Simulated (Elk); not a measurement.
**Density of states of CdS**

```yaml
crystal:
  lattice:
    - [0.00000, 2.75324, 2.75324]
    - [2.75324, 0.00000, 2.75324]
    - [2.75324, 2.75324, 0.00000]
  atoms:
    - { symbol: Cd, position: [0.00000, 0.00000, 0.00000] }
    - { symbol: S, position: [0.50000, 0.50000, 0.50000] }
```

The cell is the one relaxed in the Materials Project (mp-370), not relaxed further here; entries there can be hypothetical.

Level of theory: DFT, PBE, all-electron APW+lo, Dirac cores, scalar-relativistic bands in Elk 11.2.3 with local patches.

Numerical set-up: a Γ-centred 8×8×8 k mesh, Fermi–Dirac smearing of 0.0136 eV, R·Kmax = 8 on the mean sphere radius, lmax = 10, no spin polarisation; local orbitals for empty d or f shells were added to the species files; no run of a second program bears this one out, and levels, gaps and moments can depend on Elk's basis and start.

States per eV and cell, averaged over 0.6 eV, from -12.5 to 7.0 eV, with energies (bin centres) from the valence-band top; empty bins are left out. The partial columns, the largest 5 alone, are parts inside the muffin-tin spheres by angular momentum, or the part between the spheres (interstitial), summed over atoms of an element.

| E (eV) | total | Cd d | interstitial | S p | S s | Cd s |
| --- | --- | --- | --- | --- | --- | --- |
| -12.3 | 0.57 | 0.01 | 0.15 | 0.00 | 0.38 | 0.03 |
| -11.7 | 2.75 | 0.16 | 0.60 | 0.00 | 1.91 | 0.03 |
| -11.2 | 0.12 | 0.01 | 0.03 | 0.00 | 0.08 | 0.00 |
| -8.3 | 0.10 | 0.09 | 0.01 | 0.00 | 0.00 | 0.00 |
| -7.7 | 11.87 | 10.92 | 0.67 | 0.19 | 0.03 | 0.02 |
| -7.1 | 5.15 | 4.83 | 0.18 | 0.03 | 0.09 | 0.00 |
| -6.5 | 0.17 | 0.15 | 0.01 | 0.00 | 0.01 | 0.00 |
| -4.8 | 0.12 | 0.01 | 0.05 | 0.04 | 0.00 | 0.03 |
| -4.2 | 1.21 | 0.09 | 0.46 | 0.38 | 0.02 | 0.22 |
| -3.7 | 1.56 | 0.10 | 0.60 | 0.52 | 0.05 | 0.22 |
| -3.1 | 0.58 | 0.03 | 0.21 | 0.21 | 0.03 | 0.07 |
| -2.5 | 1.05 | 0.05 | 0.39 | 0.45 | 0.02 | 0.06 |
| -1.9 | 1.47 | 0.07 | 0.52 | 0.72 | 0.01 | 0.04 |
| -1.3 | 1.70 | 0.09 | 0.56 | 0.91 | 0.01 | 0.02 |
| -0.8 | 1.82 | 0.12 | 0.54 | 1.06 | 0.01 | 0.01 |
| -0.2 | 0.86 | 0.07 | 0.23 | 0.52 | 0.00 | 0.00 |
| 0.4 | 0.01 | 0.00 | 0.00 | 0.00 | 0.00 | 0.00 |
| 1.0 | 0.07 | 0.00 | 0.02 | 0.01 | 0.00 | 0.03 |
| 1.6 | 0.18 | 0.00 | 0.06 | 0.02 | 0.01 | 0.07 |
| 2.1 | 0.33 | 0.00 | 0.10 | 0.05 | 0.01 | 0.12 |
| 2.7 | 0.60 | 0.01 | 0.19 | 0.12 | 0.03 | 0.20 |
| 3.3 | 1.03 | 0.02 | 0.33 | 0.22 | 0.05 | 0.30 |
| 3.9 | 1.12 | 0.02 | 0.44 | 0.18 | 0.06 | 0.23 |
| 4.4 | 0.12 | 0.00 | 0.05 | 0.02 | 0.01 | 0.02 |
| 5.0 | 0.40 | 0.00 | 0.18 | 0.06 | 0.01 | 0.05 |
| 5.6 | 1.09 | 0.02 | 0.52 | 0.14 | 0.04 | 0.07 |
| 6.2 | 1.46 | 0.06 | 0.80 | 0.14 | 0.03 | 0.04 |
| 6.8 | 1.27 | 0.04 | 0.66 | 0.11 | 0.01 | 0.03 |

**Question.** Which of the resolved shells contributes most in the top eV of the valence band?

**Answer.** S p, with 59 % of all states there; Cd d follows with 7 %.

**Question.** Where is the centre of the filled Cd d states between -15 eV and the top of the filled states?

**Answer.** -7.36 eV from the valence-band top.

The Elk run behind this (2 atoms in its input) took 62 s (wall time) on one thread of Arm Neoverse N1. Launch command: `OMP_NUM_THREADS=1 elk`. The host was shared with other jobs.
